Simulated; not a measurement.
# Relaxing ZrNi

Theory: DFT PBEsol, scalar-relativistic, plane waves, PAW. Run with 420 eV cutoff, 14×14×10 k-mesh, Gaussian smearing of 0.10 eV, no spin polarisation.

What was changed: relaxed at 10 GPa.

Other phases may be more stable at this pressure.

Command:

```bash
dft run input.yaml --threads 1 --pin off --max-ram 2560MiB --backend cpu --events-out ev --progress --plain --runs-dir out
```

Input:

```yaml
crystal:
  lattice:
    - [1.590738044, -4.8389318035, 0.0]
    - [1.590738044, 4.8389318035, 0.0]
    - [0.0, 0.0, 3.9540785013]
  atoms:
    - { symbol: Zr, position: [0.639494027, 0.360505973, 0.25] }
    - { symbol: Zr, position: [0.360505973, 0.639494027, 0.75] }
    - { symbol: Ni, position: [0.9168542719, 0.0831457281, 0.25] }
    - { symbol: Ni, position: [0.0831457281, 0.9168542719, 0.75] }
basis:
  ecutwfc: 420
kpoints:
  mp_grid: { grid: [14, 14, 10] }
hamiltonian:
  xc: pbesol
scf:
  occupations: { method: gaussian, width: 0.1 }
output:
  forces: true
  stress: true
  eigenvalues: true
  write_density: true
  write_potential: true
  elf: true
  volumetric_format: npy
relax:
  adjacent_minimum: "off"
  f_tol: 0.008
  max_steps: 50
  cell: { stress_tol: 0.08, p_target: 10.0 }
```

F is the free energy. Steps run on the plane waves of an earlier cell, but the last one, and at times one on the way, on a freshly chosen basis, so a repeated geometry can differ a little in energy. The relaxation lowers the enthalpy F + PV at the target pressure, so F itself can rise.

Steps:

```tsv
step	F − F(1) (eV)	largest force component (eV/Å)	V (Å³/atom)	P (GPa)
1	0.0000	0.094	15.218	10.32
2	0.0017	0.113	15.212	10.12
3	-0.0046	0.013	15.234	9.99
4	-0.0044	0.004	15.232	9.99
5	-0.0044	0.004	15.232	9.99
```

Relaxed structure:

```cif
data_structure
_symmetry_space_group_name_H-M 'P 1'
_symmetry_Int_Tables_number 1
_cell_length_a 5.0960
_cell_length_b 5.0960
_cell_length_c 3.9641
_cell_angle_alpha 90.000
_cell_angle_beta 90.000
_cell_angle_gamma 143.711
_cell_volume 60.93
loop_
_atom_site_label
_atom_site_type_symbol
_atom_site_fract_x
_atom_site_fract_y
_atom_site_fract_z
_atom_site_occupancy
Zr1 Zr 0.64011 0.35989 0.25000 1
Zr2 Zr 0.35989 0.64011 0.75000 1
Ni1 Ni 0.91674 0.08326 0.25000 1
Ni2 Ni 0.08326 0.91674 0.75000 1
```

It takes space group Cmcm (No. 63, orthorhombic). The conventional cell has a = 3.174 Å, b = 9.685 Å, c = 3.964 Å, α = 90.00°, β = 90.00°, γ = 90.00°. Around Zr (site symmetry m2m) lie 7 Ni at 2.60 to 2.68 Å. Around Ni (site symmetry m2m) lie 2 Ni at 2.56 Å and 7 Zr at 2.60 to 2.68 Å.

The run converged. Time: 3.8 min on 1 thread of Arm Neoverse V2 (shared host), peak memory 0.81 GiB.